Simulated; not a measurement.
**A point defect in AlN: B interstitial**

One table from this session's results is given with a row withheld; the runs are named, their logs left out.

Method: DFT PBE, scalar-relativistic, plane waves, PAW.

1 further run of the same task is left out (set aside as unsound or not needed).

### The starting structure

The structure is hexagonal, space group P6_3mc (No. 186). The conventional cell has a = 3.130 Å, b = 3.130 Å, c = 5.018 Å, α = 90.00°, β = 90.00°, γ = 120.00°. Al (site symmetry 3m) is surrounded by 4 N at 1.90 to 1.91 Å. N (site symmetry 3m) is surrounded by 4 Al at 1.90 to 1.91 Å.

As a file:

```
Al N
1.0
     3.13021    0.00000    0.00000
    -1.56510    2.71084    0.00000
     0.00000    0.00000    5.01804
Al N
2 2
Direct
  0.66667 0.33333 0.49923
  0.33333 0.66667 0.99923
  0.66667 0.33333 0.88077
  0.33333 0.66667 0.38077
```

It goes back to an entry of the Materials Project.

It is the result of an earlier relaxation at this level (volume 10.65 Å³/atom; gap on the mesh: 4.03 eV).

The host's static dielectric tensor, from an earlier linear-response run, has a mean of 8.81.

Set-up of the first run:

Input file input.yaml:

```yaml
crystal:
  lattice:
    - [3.1302084199, -5.4216800216, 5.0180433219]
    - [3.1302084199, 5.4216800216, 5.0180433219]
    - [-6.2604168399, 0.0, 5.0180433219]
  atoms:
    - { symbol: Al, position: [0.6664114086, 0.3330780753, 0.499744742] }
    - { symbol: Al, position: [0.999744742, 0.6664114086, 0.8330780753] }
    - { symbol: Al, position: [0.3330780753, 0.499744742, 0.6664114086] }
    - { symbol: Al, position: [0.8330780753, 0.499744742, 0.1664114086] }
    - { symbol: Al, position: [0.1664114086, 0.3330780753, 0.999744742] }
    - { symbol: Al, position: [0.499744742, 0.6664114086, 0.3330780753] }
    - { symbol: Al, position: [0.8330780753, 0.999744742, 0.6664114086] }
    - { symbol: Al, position: [0.1664114086, 0.8330780753, 0.499744742] }
    - { symbol: Al, position: [0.499744742, 0.1664114086, 0.8330780753] }
    - { symbol: Al, position: [0.6664114086, 0.8330780753, 0.999744742] }
    - { symbol: Al, position: [0.999744742, 0.1664114086, 0.3330780753] }
    - { symbol: Al, position: [0.3330780753, 0.999744742, 0.1664114086] }
    - { symbol: Al, position: [0.6664114086, 0.499744742, 0.8330780753] }
    - { symbol: Al, position: [0.999744742, 0.8330780753, 0.1664114086] }
    - { symbol: Al, position: [0.3330780753, 0.6664114086, 0.999744742] }
    - { symbol: Al, position: [0.8330780753, 0.6664114086, 0.499744742] }
    - { symbol: Al, position: [0.1664114086, 0.499744742, 0.3330780753] }
    - { symbol: Al, position: [0.499744742, 0.8330780753, 0.6664114086] }
    - { symbol: Al, position: [0.8330780753, 0.1664114086, 0.999744742] }
    - { symbol: Al, position: [0.1664114086, 0.999744742, 0.8330780753] }
    - { symbol: Al, position: [0.499744742, 0.3330780753, 0.1664114086] }
    - { symbol: Al, position: [0.6664114086, 0.999744742, 0.3330780753] }
    - { symbol: Al, position: [0.999744742, 0.3330780753, 0.6664114086] }
    - { symbol: Al, position: [0.3330780753, 0.1664114086, 0.499744742] }
    - { symbol: "N", position: [0.7935885914, 0.460255258, 0.6269219247] }
    - { symbol: "N", position: [0.1269219247, 0.7935885914, 0.960255258] }
    - { symbol: "N", position: [0.460255258, 0.6269219247, 0.7935885914] }
    - { symbol: "N", position: [0.960255258, 0.6269219247, 0.2935885914] }
    - { symbol: "N", position: [0.2935885914, 0.460255258, 0.1269219247] }
    - { symbol: "N", position: [0.6269219247, 0.7935885914, 0.460255258] }
    - { symbol: "N", position: [0.960255258, 0.1269219247, 0.7935885914] }
    - { symbol: "N", position: [0.2935885914, 0.960255258, 0.6269219247] }
    - { symbol: "N", position: [0.6269219247, 0.2935885914, 0.960255258] }
    - { symbol: "N", position: [0.7935885914, 0.960255258, 0.1269219247] }
    - { symbol: "N", position: [0.1269219247, 0.2935885914, 0.460255258] }
    - { symbol: "N", position: [0.460255258, 0.1269219247, 0.2935885914] }
    - { symbol: "N", position: [0.460255258, 0.2935885914, 0.6269219247] }
    - { symbol: "N", position: [0.7935885914, 0.6269219247, 0.960255258] }
    - { symbol: "N", position: [0.1269219247, 0.460255258, 0.7935885914] }
    - { symbol: "N", position: [0.6269219247, 0.460255258, 0.2935885914] }
    - { symbol: "N", position: [0.960255258, 0.2935885914, 0.1269219247] }
    - { symbol: "N", position: [0.2935885914, 0.6269219247, 0.460255258] }
    - { symbol: "N", position: [0.6269219247, 0.960255258, 0.7935885914] }
    - { symbol: "N", position: [0.960255258, 0.7935885914, 0.6269219247] }
    - { symbol: "N", position: [0.2935885914, 0.1269219247, 0.960255258] }
    - { symbol: "N", position: [0.460255258, 0.7935885914, 0.1269219247] }
    - { symbol: "N", position: [0.7935885914, 0.1269219247, 0.460255258] }
    - { symbol: "N", position: [0.1269219247, 0.960255258, 0.2935885914] }
basis:
  ecutwfc: 420
  xc_grid: 2
kpoints:
  mp_grid: { grid: [2, 2, 2], shift: [0.5, 0.5, 0.5] }
hamiltonian:
  xc: pbe
scf:
  occupations: { method: gaussian, width: 0.01 }
output:
  forces: true
  stress: true
  eigenvalues: true
```

Run with:

```console
$ dft run input.yaml --threads 4 --pin off --max-ram 10240MiB --backend cpu --events-out ev --progress --plain --runs-dir out
```

Steps of the session up to this table: Host supercell without the defect; Relaxing the defect, charge 0; Relaxing the defect, charge +1; Relaxing the defect, charge +2; Charge state +3.

One of the session's tables, all rows but one given; the rest of the session is left out.

It belongs to the step «Putting the energies together». 

| charge | E(defect cell) - E(host) (eV) | image and alignment correction (eV) | over the neutral state, Fermi level at the valence top (eV) | formation energy (eV) | largest move (Å) |
| --- | --- | --- | --- | --- | --- |
| +3 | -179.599 | 2.812 | -7.558 | -0.04 | 0.70 |
| +2 | ? | ? | ? | ? | ? |
| +1 | -160.103 | 0.452 | -4.309 | 3.21 | 0.37 |
| 0 | -148.399 | 0.000 | 0.000 | 7.52 | 0.44 |

Estimate the missing values for charge = +2.

Worked estimate for «E(defect cell) - E(host) (eV)». A straight line through the neighbours (3, -179.599) and (1, -160.103) gives -179.599 + (-160.103 + 179.599) × (2 − 3) / (1 − 3) = -169.851; a parabola fitted to 3 rows on both sides gives -170.503.

**Answer.** E(defect cell) - E(host) (eV): -169.804; image and alignment correction (eV): 1.346; over the neutral state, Fermi level at the valence top (eV): -6.173; formation energy (eV): 1.34; largest move (Å): 0.49. In «E(defect cell) - E(host) (eV)» the line misses by -0.047 and the parabola by -0.699.

Atoms are taken from and returned to the elements' standard states: B -155.914 eV an atom at this level. Charged cells are corrected for image charges with the static dielectric tensor and aligned with the host's potential at far atoms (dft place-levels); the valence top of the host lies at 6.943 eV on the runs' scale, and no band-filling term is added.

Time and hardware: 8 of the runs behind this took 2.1 s to 2.2 min of wall time each (median 46 s), on 4 threads of Arm Neoverse V1 or Arm Neoverse V2. For example: PBE single point (48 atoms), 3.9 s; PBE cell relaxation (4 atoms), 4.9 s; PBE phonon run, 35 s; PBE relaxation (4 runs, 49 atoms), 56 s to 2.2 min each. This isn't a like-for-like benchmark. The machines were shared, and the program was a development build.
